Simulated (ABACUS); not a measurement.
**ZrIn under changes of volume**

One of the cells (21.967 Å³/atom); the others are scaled copies at fixed shape and fractional positions:

```xyz
2
Lattice="3.1406 0.0000 0.0000 0.0000 3.1406 0.0000 0.0000 0.0000 4.4541" Properties=species:S:1:pos:R:3 pbc="T T T"
In    1.5703    1.5703    2.2271
Zr    0.0000    0.0000    0.0000
```

The cell comes from a database or a generator and needn't be the stable form of this composition.

| Quantity | Value |
| --- | --- |
| Program | ABACUS 3.10.1 |
| Functional | PBE |
| Potentials or basis | PseudoDojo NC SR 0.4.1 PBE standard |
| Cutoff | 966 eV |
| Density cutoff | 3864 eV |
| Basis | plane waves |
| k mesh | 9 × 9 × 6 |
| Occupations | fermi-dirac, width 0.05 eV |
| Spin | no spin polarisation |

```csv
volume (Å³/atom),energy over the lowest point (meV/atom),pressure (GPa)
20.649,35.96,7.9
21.088,17.79,5.4
21.528,6.23,3.1
21.967,0.48,1.1
22.406,0.00,-0.8
22.846,?,?
23.285,13.13,-4.0
```

Q: What does the run at 22.846 Å³/atom give?

A: Energy over the lowest point 4.36 meV/atom; pressure -2.4 GPa.

Worked out: A Birch-Murnaghan fit of order 3 (a polynomial in V^(-2/3)) to the other rows has its minimum at 22.22 Å³/atom with B0 = V·E''(V) = 92 GPa and B' = 4.1 at fixed shape and positions, which overstates the stiffness. It gives 4.41 meV/atom at 22.846 Å³/atom, against the run's 4.36, and -dE/dV = -2.4 GPa, against -2.4.

Energies are extrapolated to zero smearing.

Timing: 7 timed runs behind this (PBE equation of state; inputs of 2 atoms) took 7.5 to 14 s of wall time each (median 7.8 s), on 4 MPI ranks of AMD EPYC 7R43 (Zen 3). Launch command: `OMP_NUM_THREADS=1 mpirun -np 4 abacus > log`. The hosts were shared with other jobs.
